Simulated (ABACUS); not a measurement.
Crystal: GeAs.

```
CELL_PARAMETERS angstrom
-1.86660 1.86660 3.02904
1.86660 -1.86660 3.02904
1.86660 1.86660 -3.02904
ATOMIC_POSITIONS crystal
As 0.41595 0.41595 0.00000
Ge 0.99805 0.99805 0.00000
```

Measurements of this composition are mostly on another form, of space group No. 12.

```yaml
Program: ABACUS 3.10.1
Task: single point
Functional: PBE
Potentials_or_basis: PseudoDojo NC SR 0.4.1 PBE standard
Cutoff: 1143 eV
Density_cutoff: 4572 eV
Basis: plane waves
k_mesh: 10 × 10 × 10
Occupations: fermi-dirac, width 0.05 eV
Spin: no spin polarisation
```

On this cell: pressure -0.1 GPa; largest force 0.010 eV/Å; band gap on the k mesh none (metal or under the smearing width).

The same run follows on a disturbed copy (atoms moved at random, drawn with an rms of 0.05 Å):

```
As Ge
1.0
    -1.86660    1.86660    3.02904
     1.86660   -1.86660    3.02904
     1.86660    1.86660   -3.02904
As Ge
1 1
Direct
  0.43549 0.40775 0.00484
  0.01578 0.00211 0.02095
```

Q: What changes?

A: The energy (extrapolated to zero smearing) moves by +2.9 meV/atom; pressure -0.1 GPa; largest force 0.206 eV/Å; band gap on the k mesh none (metal or under the smearing width).

Forces in eV/Å, atoms in the order of the input:
```
As   0.167  0.012 -0.120
Ge  -0.167 -0.012  0.120
```

Stress tensor (GPa, compression positive):
```
 0.31  0.04  0.46
 0.04  0.25  0.03
 0.46  0.03 -0.97
```

Of two timed runs behind this (PBE single point; inputs of 2 atoms), the shorter took 20 s of wall time and the longer 97 s, on 4 MPI ranks of Intel Xeon 6975P-C (Granite Rapids). Launch command: `OMP_NUM_THREADS=1 mpirun -np 4 abacus > log`. The hosts were shared with other jobs.
